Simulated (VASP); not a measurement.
Crystal: SbAs.

```
CELL_PARAMETERS angstrom
2.03271 1.17359 3.71659
-2.03271 1.17359 3.71659
0.00000 -2.34718 3.71659
ATOMIC_POSITIONS crystal
Sb 0.22910 0.22910 0.22910
As 0.77090 0.77090 0.77090
```

The cell is a database's computed one.

| Quantity | Value |
| --- | --- |
| Program | VASP 6.6.1 |
| Task | relaxation of cell and atoms |
| Functional | PBE |
| Dispersion | D3(BJ) |
| Potentials or basis | VASP PAW PBE potentials, release 64 (Sb, As) |
| Cutoff | 600 eV |
| k mesh | 12 × 12 × 12 |
| Occupations | gaussian, width 0.1 eV |
| Spin | no spin polarisation |

At the start: pressure -1.4 GPa; volume 26.60 Å³/atom.

Task: Where does the relaxation end?

Result: Over 16 steps the energy falls by 17.9 meV/atom and the volume is 24.97 Å³/atom (-6.1 %); space group R3m (No. 160, to 0.05 Å).

The path:
| step | energy change (eV) | largest force (eV/Å) | pressure (GPa) | volume (Å³) |
| --- | --- | --- | --- | --- |
| 1 | 0.0000 | 0.2161 | -1.39 | 53.20 |
| 2 | -0.0138 | 0.3107 | 0.25 | 51.44 |
| 3 | -0.0148 | 0.3443 | 0.85 | 50.84 |
| 4 | -0.0246 | 0.2120 | 0.63 | 50.49 |
| 5 | -0.0335 | 0.0262 | 0.36 | 49.75 |
| 6 | -0.0336 | 0.0426 | 0.34 | 49.69 |
| 7 | -0.0349 | 0.0457 | -0.08 | 50.02 |
| 8 | -0.0351 | 0.0461 | -0.35 | 50.23 |
| 9 | -0.0357 | 0.0174 | -0.06 | 50.07 |
| 10 | -0.0357 | 0.0147 | -0.07 | 50.08 |
| 11 | -0.0357 | 0.0135 | -0.08 | 50.08 |
| 12 | -0.0357 | 0.0112 | -0.01 | 50.01 |
| 13 | -0.0357 | 0.0099 | 0.03 | 49.97 |
| 14 | -0.0358 | 0.0005 | 0.00 | 49.97 |
| 15 | -0.0358 | 0.0046 | -0.02 | 49.96 |
| 16 | -0.0358 | 0.0011 | 0.01 | 49.94 |

Final structure:
```
CELL_PARAMETERS angstrom
2.03042 1.17227 3.49698
-2.03042 1.17227 3.49698
0.00000 -2.34453 3.49698
ATOMIC_POSITIONS crystal
Sb 0.23450 0.23450 0.23450
As 0.76549 0.76549 0.76549
```

Caveat: pairwise dispersion overbinds metals, which lowers pressure and volume.

Cost: the PBE+D3(BJ) cell relaxation behind this (2 atoms in its input) took 5.5 min (wall time) on one MPI rank of Intel Xeon 6975P-C (Granite Rapids). Launch command: `mpirun -np 1 vasp_std > vasp.out`. The host was shared, so the time is rough.
